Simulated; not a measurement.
Space group Pm-3m (No. 221). a = 3.579 Å, b = 3.579 Å, c = 3.579 Å, α = 90.00°, β = 90.00°, γ = 90.00°
```tsv
atom	site	symmetry	x	y	z
Y	1a	m-3m	0.0000	0.0000	0.0000
Zn	1b	m-3m	0.5000	0.5000	0.5000
```

Equation of state of this YZn structure (not necessarily the ground state), with shape and atoms relaxed at each volume where symmetry leaves them free. It has no gap at any of these volumes. Theory: DFT PBE, scalar-relativistic, plane waves, PAW.

Settings: cutoff 420 eV, Γ-centred mesh 12×12×12 on the computed 2-atom cell, Gaussian smearing of 0.10 eV; no spin polarisation.

```json
{"V (Å³/atom)": "20.166", "E − E(largest V) (meV/atom)": "39.36", "P (GPa)": "9.91"}
{"V (Å³/atom)": "20.853", "E − E(largest V) (meV/atom)": "3.60", "P (GPa)": "6.85"}
{"V (Å³/atom)": "21.541", "E − E(largest V) (meV/atom)": "-19.98", "P (GPa)": "4.22"}
{"V (Å³/atom)": "22.228", "E − E(largest V) (meV/atom)": "-33.03", "P (GPa)": "1.95"}
{"V (Å³/atom)": "22.916", "E − E(largest V) (meV/atom)": "-37.01", "P (GPa)": "-0.01"}
{"V (Å³/atom)": "23.603", "E − E(largest V) (meV/atom)": "-33.20", "P (GPa)": "-1.69"}
{"V (Å³/atom)": "24.291", "E − E(largest V) (meV/atom)": "-22.72", "P (GPa)": "-3.13"}
{"V (Å³/atom)": "25.207", "E − E(largest V) (meV/atom)": "0.00", "P (GPa)": "-4.75"}
```

Q: Fit a third-order Birch–Murnaghan equation to E(V).

A: V0 = 22.91 Å³/atom, B0 = 60 GPa, B0' = 4.0.

Wall times with 2 atoms in the input, where recorded: PBE single point (7 runs), 2.8 to 4.1 s each; PBE cell relaxation, 14 s. They ran on one thread of Arm Neoverse V1. Launch command: `dft run input.yaml --threads 1 --pin off --max-ram 2560MiB --backend cpu --events-out ev --progress --plain --runs-dir out`. The times give a sense of scale, and aren't a controlled comparison. The hosts were shared, and the program was a development build.
